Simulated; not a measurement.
A relaxation computed with an electronic-structure code, from input to last step.

```yaml
crystal:
  lattice:
    - [2.7565398376, 0.0, 0.0]
    - [-1.3782699188, 2.3872335259, 0.0]
    - [0.0, 0.0, 7.2102114464]
  atoms:
    - { symbol: Re, position: [0.3333333333, 0.6666666667, 0.25] }
    - { symbol: Re, position: [0.6666666667, 0.3333333333, 0.75] }
    - { symbol: B, position: [0.3333333333, 0.6666666667, 0.5476387654] }
    - { symbol: B, position: [0.6666666667, 0.3333333333, 0.0476387654] }
    - { symbol: B, position: [0.3333333333, 0.6666666667, 0.9523612346] }
    - { symbol: B, position: [0.6666666667, 0.3333333333, 0.4523612346] }
basis:
  ecutwfc: 420
kpoints:
  mp_grid: { grid: [12, 12, 6] }
hamiltonian:
  xc: pbesol
scf:
  occupations: { method: gaussian, width: 0.1 }
output:
  forces: true
  stress: true
  eigenvalues: true
relax:
  adjacent_minimum: "off"
  f_tol: 0.01
  max_steps: 30
  cell: { stress_tol: 0.1, fix: [volume] }
```

```bash
dft run input.yaml --threads 2 --pin off --max-ram 5120MiB --backend cpu --events-out ev --progress --plain --runs-dir out
```

Computed with DFT PBEsol, scalar-relativistic, plane waves, PAW.

The volume is held at 0.88 times that of the relaxed cell.

Of 5 frames 4 are shown, positions in Å and forces in eV/Å; the SCF threshold varies from step to step. Steps run on the plane waves of an earlier cell, with a Pulay correction in the pressure. The basis is chosen afresh for the last frame, the zero of the energies, and at times for earlier ones too; energy and pressure can step there, also at an unchanged geometry. Where two frames share a geometry here, they differ by under 2 meV/atom and 0.3 GPa.

```xyz
6
Lattice="2.7565 0.0000 0.0000 -1.3783 2.3872 0.0000 0.0000 0.0000 7.2102" Properties=species:S:1:pos:R:3:forces:R:3 pbc="T T T" step=1 free_energy_over_end_meV_per_atom=0.36 pressure_GPa=58.30
Re    0.0000    1.5915    1.8026    0.0000    0.0000    0.0000
Re    1.3783    0.7957    5.4077    0.0000    0.0000    0.0000
B     0.0000    1.5915    3.9486    0.0000    0.0000   -0.0180
B     1.3783    0.7957    0.3435    0.0000    0.0000   -0.0180
B     0.0000    1.5915    6.8667    0.0000    0.0000    0.0180
B     1.3783    0.7957    3.2616    0.0000    0.0000    0.0180
6
Lattice="2.7511 0.0000 0.0000 -1.3755 2.3825 0.0000 0.0000 0.0000 7.2390" Properties=species:S:1:pos:R:3:forces:R:3 pbc="T T T" step=2 free_energy_over_end_meV_per_atom=0.05 pressure_GPa=57.73
Re    0.0000    1.5883    1.8097    0.0000    0.0000    0.0000
Re    1.3755    0.7942    5.4292    0.0000    0.0000    0.0000
B     0.0000    1.5883    3.9636    0.0000    0.0000   -0.0296
B     1.3755    0.7942    0.3442    0.0000    0.0000   -0.0296
B     0.0000    1.5883    6.8948    0.0000    0.0000    0.0296
B     1.3755    0.7942    3.2753    0.0000    0.0000    0.0296
6
Lattice="2.7524 0.0000 0.0000 -1.3762 2.3837 0.0000 0.0000 0.0000 7.2318" Properties=species:S:1:pos:R:3:forces:R:3 pbc="T T T" step=3 free_energy_over_end_meV_per_atom=0.00 pressure_GPa=57.86
Re    0.0000    1.5891    1.8080    0.0000    0.0000    0.0000
Re    1.3762    0.7946    5.4239    0.0000    0.0000    0.0000
B     0.0000    1.5891    3.9596    0.0000    0.0000   -0.0158
B     1.3762    0.7946    0.3436    0.0000    0.0000   -0.0158
B     0.0000    1.5891    6.8882    0.0000    0.0000    0.0158
B     1.3762    0.7946    3.2723    0.0000    0.0000    0.0158
6
Lattice="2.7524 0.0000 0.0000 -1.3762 2.3837 0.0000 0.0000 0.0000 7.2318" Properties=species:S:1:pos:R:3:forces:R:3 pbc="T T T" step=5 free_energy_over_end_meV_per_atom=0.00 pressure_GPa=57.86
Re    0.0000    1.5891    1.8080    0.0000    0.0000    0.0000
Re    1.3762    0.7946    5.4239    0.0000    0.0000    0.0000
B     0.0000    1.5891    3.9591    0.0000    0.0000    0.0016
B     1.3762    0.7946    0.3432    0.0000    0.0000    0.0016
B     0.0000    1.5891    6.8887    0.0000    0.0000   -0.0016
B     1.3762    0.7946    3.2727    0.0000    0.0000   -0.0016
```

It took 7.2 s on 2 threads of Intel(R) Xeon(R) 6975P-C (Granite Rapids) (shared host), peak memory 0.42 GiB.

Spin–orbit coupling is left out, which can shift energies with elements as heavy as these.